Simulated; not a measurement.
## How Na₂Te stores the work of compression

These are results of DFT PBEsol, scalar-relativistic, plane waves, PAW, not measurements. Run with 420 eV cutoff, 6×6×6 k-mesh, Gaussian smearing of 0.02 eV, no spin polarisation.

The relaxed crystal:

```xyz
3
Lattice="0.0000 3.6228 3.6228 3.6228 0.0000 3.6228 3.6228 3.6228 0.0000" Properties=species:S:1:pos:R:3 pbc="T T T"
Na    1.8114    1.8114    1.8114
Na    5.4341    5.4341    5.4341
Te    0.0000    0.0000    0.0000
```

Cell and atoms were relaxed at each target pressure within the start's symmetry (Fm-3m), at zero temperature; other phases can be more stable under pressure. H = E + PV with P the target; E is the free energy at the smearing used, whose derivative the pressure is, per atom and counted from zero pressure. The mesh named is that at zero pressure; some other pressures ran on another.

Spin-orbit coupling is left out, which matters for the bands and energies of heavy elements.

```csv
P (GPa),V (Å³/atom),E − E0 (meV),H − H0 (meV)
0,31.698,0.0,0.0
3,28.252,29.3,558.3
8,25.033,134.6,1384.5
15,22.399,318.1,2415.1
30,19.213,749.0,4346.5
60,16.084,1592.7,7616.2
```

**Question.** Thermodynamics gives dH/dP = V along a relaxed path. Integrate V over P by the trapezoid rule and compare with the computed enthalpies.

**Answer.** With 1 eV/Å³ = 160.22 GPa, each step adds the mean volume times ΔP / 160.22:
| P (GPa) | ∫V dP (meV) | H − H0 (meV) | difference (meV) |
| --- | --- | --- | --- |
| 3 | 561.3 | 558.3 | 3.0 |
| 8 | 1392.7 | 1384.5 | 8.2 |
| 15 | 2428.9 | 2415.1 | 13.7 |
| 30 | 4376.8 | 4346.5 | 30.3 |
| 60 | 7681.4 | 7616.2 | 65.2 |

V(P) curves upward, so the trapezoid rule runs high; integrating a smooth curve through the same points (P as a polynomial of degree 4 in ln V) puts that excess at about 65.5 meV at 60 GPa, against the 65.2 meV found.

**Question.** At 60 GPa, how much of the enthalpy change is stored energy and how much is the PV term?

**Answer.** E rises by 1593 meV/atom and PV is 60 × 16.084 / 160.22 = 6023 meV/atom, so PV makes 79 % of ΔH. So between rival structures at high pressure a small difference in volume can outweigh the difference in energy: 1 % of this volume is worth 60.2 meV/atom at this pressure.

**Question.** What bulk modulus do the lowest pressures give?

**Answer.** From the pressures that the runs reached, -2.94 GPa (40.540 Å³) and 3.00 GPa (28.252 Å³), B = −ΔP/Δln V = 5.94 / 0.3611 = 16 GPa, a mean over that range. Where layers or molecules are held by dispersion forces, this functional describes the zero-pressure volume and B poorly.

**Question.** The gap is 1.477 eV at -2.94 GPa and 2.337 eV at 3.00 GPa. What pressure coefficient and volume deformation potential follow?

**Answer.** dE_g/dP = 144.8 meV/GPa, and a_V = dE_g/d ln V = −B dE_g/dP = -2.38 eV. If the edges move to other points of the zone within the range, this is a mean of two slopes. Gaps are Kohn–Sham gaps over the whole zone.

Timing: 13 of the runs behind this (inputs of 3 atoms) took 4.8 to 15 s of wall time each (median 10 s), on one thread of Arm Neoverse V1 or Intel Xeon Platinum 8259CL (Skylake/Cascade Lake). Of these: PBEsol cell relaxation, 10 s. Launch command: `dft run input.yaml --threads 1 --pin off --max-ram 2560MiB --backend cpu --events-out ev --progress --plain --runs-dir out`. The hosts were shared, so the times are rough. The program was a development build.
